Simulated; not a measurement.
Polymorphs of B

Computed with an electronic-structure code, DFT PBEsol, scalar-relativistic, plane waves, PAW. Settings: cutoff 420 eV, Γ-centred meshes no coarser than 0.19 Å⁻¹ for metals and 0.3 Å⁻¹ for insulators (2π included), Gaussian smearing.

Temperature and zero-point effects are left out. Only the structures computed here compete, so a lower one can exist. For metals, differences of a few meV/atom aren't resolved. No dispersion correction is applied, so the spacing between layers, chains or molecules is poorly fixed, and with it the volume and density (B P2_1/m, B R-3m, B P6/mmm, B P6_3/mmc). No run is spin-polarised.

| # | started from | space group | atoms | V (Å³/atom) | ΔE (meV/atom) | gap on mesh (eV) | rattle test |
| --- | --- | --- | --- | --- | --- | --- | --- |
| 1 | database cell | R-3m (No. 166) | 12 | 7.1 | 0 | 1.34 | - |
| 2 | a rattled cell | C2/m (No. 12) | 4 | 6.5 | 197 | 0.00 | - |
| 3 | a rattled cell | C2/c (No. 15) | 4 | 6.6 | 210 | 0.00 | - |
| 4 | database cell | R-3m (No. 166) | 15 | 7.7 | 233 | 0.00 | - |
| 5 | a rattled cell | C2/m (No. 12) | 4 | 7.3 | 234 | 0.00 | - |
| 6 | alpha-gallium type | Cmce (No. 64) | 4 | 6.3 | 244 | 0.00 | returns |
| 7 | a rattled cell | C2/m (No. 12) | 4 | 7.3 | 272 | 0.00 | - |
| 8 | a rattled cell | Fmmm (No. 69) | 4 | 7.5 | 274 | 0.00 | - |
| 9 | database cell | Cm (No. 8) | 12 | 7.8 | 304 | 0.00 | - |
| 10 | a rattled cell | Cmce (No. 64) | 4 | 6.6 | 326 | 0.00 | - |
| 11 | a rattled cell | C2/m (No. 12) | 2 | 6.6 | 365 | 0.00 | - |
| 12 | a rattled cell | P2_1/m (No. 11) | 8 | 8.2 | 439 | 0.00 | - |
| 13 | a rattled cell | P2_1/m (No. 11) | 6 | 8.3 | 540 | 0.00 | - |
| 14 | iodine type, changed | Fmmm (No. 69) | 2 | 6.7 | 563 | 0.00 | falls lower |
| 15 | samarium (9R) type, changed | R-3m (No. 166) | 3 | 9.0 | 732 | 0.00 | - |
| 16 | simple hexagonal type, changed | P6/mmm (No. 191) | 1 | 8.9 | 734 | 0.00 | falls lower |
| 17 | hcp type, changed | P6_3/mmc (No. 194) | 2 | 8.9 | 734 | 0.00 | falls lower |
| 18 | lonsdaleite type, changed | P6/mmm (No. 191) | 2 | 7.5 | 752 | 0.00 | falls lower |
| 19 | graphite type, changed | P6_3/mmc (No. 194) | 4 | 7.7 | 905 | 0.00 | falls lower |
| 20 | beta-tin type, changed | I4_1/amd (No. 141) | 2 | 7.6 | 974 | 0.00 | - |
| 21 | diamond type | Fd-3m (No. 227) | 2 | 8.2 | 975 | 0.00 | - |
| 22 | trigonal selenium type, changed | R-3m (No. 166) | 1 | 6.3 | 986 | 0.00 | falls lower |
| 23 | simple cubic type | Pm-3m (No. 221) | 1 | 6.6 | 1058 | 0.00 | falls lower |
| 24 | omega type, changed | P6/mmm (No. 191) | 3 | 8.1 | 1145 | 0.00 | falls lower |

4 further structures lie higher and aren't listed.

The lowest structure: Space group R-3m (No. 166), trigonal, a = 4.876 Å, c = 12.499 Å. B on Wyckoff site h (6 atoms of the primitive cell) is coordinated by 6 B at 1.67–1.79 Å; around B on Wyckoff site h (6 atoms of the primitive cell) lie 5 B at 1.77–1.79 Å and 2 B at 1.99 Å.

Space group R-3m:H (No. 166). a = 4.876 Å, b = 4.876 Å, c = 12.499 Å, α = 90.00°, β = 90.00°, γ = 120.00°
```json
{"atom": "B", "site": "18h", "symmetry": ".m", "x": "0.7856", "y": "0.2144", "z": "0.2250"}
{"atom": "B", "site": "18h", "symmetry": ".m", "x": "0.1973", "y": "0.8027", "z": "0.0243"}
```

The second: Space group C2/m (No. 12), monoclinic, a = 5.581 Å, b = 2.891 Å, c = 3.236 Å, β = 92.5°. B on Wyckoff site i (2 atoms of the primitive cell) has 6 B at 1.70–1.86 Å; B on Wyckoff site i (2 atoms of the primitive cell) is coordinated by 7 B at 1.74–1.86 Å.

Which structure would take over first under pressure, if all were incompressible?

Number 6, Cmce (No. 64), has the least ΔE/ΔV: 244 meV/atom over 7.15 − 6.30 Å³/atom, about 46 GPa. This crude estimate ignores compression.

Run times: 34 of the runs behind this (PBEsol cell relaxation) needed 6.7 s to 31 min of wall time each (median 43 s), on 1 to 4 threads of Arm Neoverse V2 (where recorded). Some hosts were shared, so the times are rough. The program was a development build.
